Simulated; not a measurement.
## SiC with Sb replacing Si, one structure, two calculations

Cell: a supercell of SiC (wurtzite type, P6_3mc) built from a COD entry, with the ions relaxed around the defect (PBE).

```
Sb Si C
1.0
     6.15200    0.00000    0.00000
    -4.61400    7.99168    0.00000
     0.00000    0.00000   10.09600
Sb Si C
1 23 24
Direct
  0.16720 0.22294 0.00334
  0.16674 0.22234 0.50313
  0.16497 0.55886 0.00269
  0.16556 0.55623 0.50200
  0.16738 0.88524 0.00274
  0.16599 0.88753 0.50199
  0.66655 0.22215 0.00293
  0.66756 0.22338 0.50241
  0.67528 0.56137 0.00261
  0.66917 0.55670 0.50220
  0.65879 0.88306 0.00265
  0.66494 0.88705 0.50217
  0.33590 0.10863 0.25772
  0.33546 0.10931 0.74659
  0.33704 0.44917 0.25767
  0.33653 0.44859 0.74675
  0.33298 0.77748 0.25253
  0.33197 0.77691 0.75107
  0.82691 0.10844 0.25765
  0.82822 0.10895 0.74668
  0.83341 0.44472 0.25267
  0.83343 0.44464 0.75152
  0.83365 0.77803 0.25259
  0.83441 0.77833 0.75141
  0.16680 0.22241 0.20791
  0.16677 0.22244 0.69236
  0.16661 0.55499 0.18999
  0.16502 0.55596 0.68891
  0.16707 0.88939 0.19004
  0.16604 0.88763 0.68888
  0.66633 0.22175 0.19039
  0.66782 0.22368 0.68853
  0.66630 0.55548 0.18994
  0.66953 0.55672 0.68933
  0.66679 0.88909 0.18999
  0.66481 0.88688 0.68927
  0.33400 0.11050 0.44313
  0.34529 0.10167 0.93375
  0.33455 0.44585 0.44331
  0.34886 0.46448 0.93402
  0.33295 0.77750 0.43938
  0.33004 0.77578 0.93914
  0.83153 0.11020 0.44318
  0.80639 0.10060 0.93391
  0.83320 0.44445 0.43943
  0.83212 0.44337 0.94021
  0.83372 0.77807 0.43952
  0.83744 0.78107 0.93976
```

Atom numbers follow the list; atoms alike are taken as one site, whose name carries the number of the first.

First run. Level of theory: DFT, PBE, plane waves and PAW, scalar-relativistic, 420 eV cutoff, Γ-centred 4×3×2 k-points, Fermi–Dirac smearing 0.01 eV, cell charge +1.

```json
{"site": "Sb", "atom": "1", "V_zz (10²¹ V/m²)": "1.61", "η": "0.16"}
{"site": "Si7", "atom": "7", "V_zz (10²¹ V/m²)": "-0.84", "η": "0.31"}
{"site": "Si9", "atom": "9", "V_zz (10²¹ V/m²)": "-0.78", "η": "0.43"}
{"site": "Si13", "atom": "13", "V_zz (10²¹ V/m²)": "-0.91", "η": "0.65"}
{"site": "Si14", "atom": "14", "V_zz (10²¹ V/m²)": "1.54", "η": "0.53"}
{"site": "Si16", "atom": "16", "V_zz (10²¹ V/m²)": "1.48", "η": "0.72"}
{"site": "Si20", "atom": "20", "V_zz (10²¹ V/m²)": "1.51", "η": "0.56"}
{"site": "Si21", "atom": "21", "V_zz (10²¹ V/m²)": "0.22", "η": "0.53"}
{"site": "Si23", "atom": "23", "V_zz (10²¹ V/m²)": "0.14", "η": "0.94"}
{"site": "Si24", "atom": "24", "V_zz (10²¹ V/m²)": "0.65", "η": "0.19"}
{"site": "C25", "atom": "25", "V_zz (10²¹ V/m²)": "2.17", "η": "0.01"}
{"site": "C38", "atom": "38", "V_zz (10²¹ V/m²)": "1.92", "η": "0.17"}
{"site": "C40", "atom": "40", "V_zz (10²¹ V/m²)": "1.99", "η": "0.08"}
{"site": "C44", "atom": "44", "V_zz (10²¹ V/m²)": "1.92", "η": "0.12"}
```

Second run. The same atoms and settings, except that the functional is r2SCAN and the cutoff is 500 eV.

(1) What does the second run give?

Answers

(1) 

```json
{"site": "Sb", "atom": "1", "V_zz": "1.75", "η": "0.16", "change of V_zz": "+0.14"}
{"site": "Si7", "atom": "7", "V_zz": "-0.86", "η": "0.34", "change of V_zz": "-0.02"}
{"site": "Si9", "atom": "9", "V_zz": "-0.80", "η": "0.43", "change of V_zz": "-0.02"}
{"site": "Si13", "atom": "13", "V_zz": "-0.92", "η": "0.69", "change of V_zz": "-0.01"}
{"site": "Si14", "atom": "14", "V_zz": "1.60", "η": "0.51", "change of V_zz": "+0.06"}
{"site": "Si16", "atom": "16", "V_zz": "1.54", "η": "0.69", "change of V_zz": "+0.06"}
{"site": "Si20", "atom": "20", "V_zz": "1.57", "η": "0.54", "change of V_zz": "+0.06"}
{"site": "Si21", "atom": "21", "V_zz": "0.21", "η": "0.39", "change of V_zz": "-0.01"}
{"site": "Si23", "atom": "23", "V_zz": "0.13", "η": "0.73", "change of V_zz": "-0.01"}
{"site": "Si24", "atom": "24", "V_zz": "0.68", "η": "0.18", "change of V_zz": "+0.03"}
{"site": "C25", "atom": "25", "V_zz": "2.23", "η": "0.01", "change of V_zz": "+0.06"}
{"site": "C38", "atom": "38", "V_zz": "1.96", "η": "0.17", "change of V_zz": "+0.04"}
{"site": "C40", "atom": "40", "V_zz": "2.04", "η": "0.07", "change of V_zz": "+0.05"}
{"site": "C44", "atom": "44", "V_zz": "1.97", "η": "0.12", "change of V_zz": "+0.05"}
```

The largest change of V_zz is on Sb, from 1.61 to 1.75. In per cent, |V_zz| changes by +9 on Sb, +1 to +4 on Si, +2 on C (all sites that start above 0.5). Where |V_zz| stays above 0.1, η moves most on Si23, from 0.94 to 0.73. The table leaves out 34 of the 48 sites, with |V_zz| up to 1.04; their tensors move by 0.04 at most along any direction. The statements above cover all sites.

The defect repeats with the cell of 48 atoms, so it feels its images: sites between two images don't show the values beside a lone defect, and zeros or small values of η there can come from the images' arrangement. C and Si carry a gradient in the pure host already, so the values there aren't the defect's effect alone. A uniform background compensates the cell's charge. Without spin–orbit coupling (the program notes it for Sb) the gradients can shift by some per cent, and by up to a factor of two, as the program warns. With these PAW files V_zz is typically within 2 to 3 % of all-electron values, but misses above 10 % occur on Sb.
For the first run: The cell keeps the host's lattice, where the PBE pressure is 9 GPa (in a charged cell this depends on the convention for the mean potential).
For the second run: The cell keeps the host's lattice, where the r2SCAN pressure is 6 GPa (in a charged cell this depends on the convention for the mean potential).

Time and hardware: of two timed runs behind this (inputs of 48 atoms), the shorter needed 7.6 min of wall time and the longer 13 min, on one thread of Arm Neoverse V1. Launch command: `dft run input.yaml --threads 1 --pin off --max-ram 3072MiB --backend cpu --events-out ev --progress --plain --runs-dir out`. The machines were shared, and the program was a development build.
